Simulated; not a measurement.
**Two runs on YMg**

Structure from Materials Project entry mp-615 (possibly hypothetical), not relaxed further.

First run: DFT, r2SCAN, all-electron PAW with datasets made for the crystal, scalar-relativistic.

Command: `dft run input.yaml --threads 1 --pin off --max-ram 2048MiB --backend cpu --events-out ev --progress --plain --runs-dir out` The run took 13 s on 1 thread of Arm Neoverse V2, with other jobs on the host.

```yaml
crystal:
  lattice:
    - [3.80857661, 0.0, 0.0]
    - [0.0, 3.80857661, 0.0]
    - [0.0, 0.0, 3.80857661]
  atoms:
    - { symbol: "Y", position: [0.0, 0.0, 0.0] }
    - { symbol: Mg, position: [0.5, 0.5, 0.5] }
kpoints:
  mp_grid: { grid: [9, 9, 9] }
  band_path:
    path:
      - [0.0, 0.0, 0.0]
      - [0.0, 0.5, 0.0]
      - [0.5, 0.5, 0.0]
      - [0.0, 0.0, 0.0]
      - [0.5, 0.5, 0.5]
      - [0.0, 0.5, 0.0]
      - [0.5, 0.5, 0.5]
      - [0.5, 0.5, 0.0]
    npoints: 8
scf:
  occupations: { method: fermi_dirac, width: 0.08 }
hamiltonian:
  xc: r2scan
  pseudopotentials: { kind: all_electron, datasets: crystal }
output:
  forces: true
  stress: true
  eigenvalues: true
  efg: { contact_densities: true }
```

Result: converged; pressure 0.22 GPa; 12 SCF iterations.

Spin polarisation is left out, and whether a magnetic state lies lower isn't shown here.

The input is then changed:

```diff
@@ -8,5 +8,5 @@
     - { symbol: Mg, position: [0.5, 0.5, 0.5] }
 kpoints:
-  mp_grid: { grid: [9, 9, 9] }
+  mp_grid: { grid: [3, 3, 3] }
   band_path:
     path:
@@ -22,4 +22,5 @@
 scf:
   occupations: { method: fermi_dirac, width: 0.08 }
+  mixing: { preconditioner: kerker_dos }
 hamiltonian:
   xc: r2scan
```

**Question.** What does the second run give?

**Answer.** It converged; energy at zero smearing +6.4 meV/atom from the first run; pressure -0.63 GPa; 16 SCF iterations.
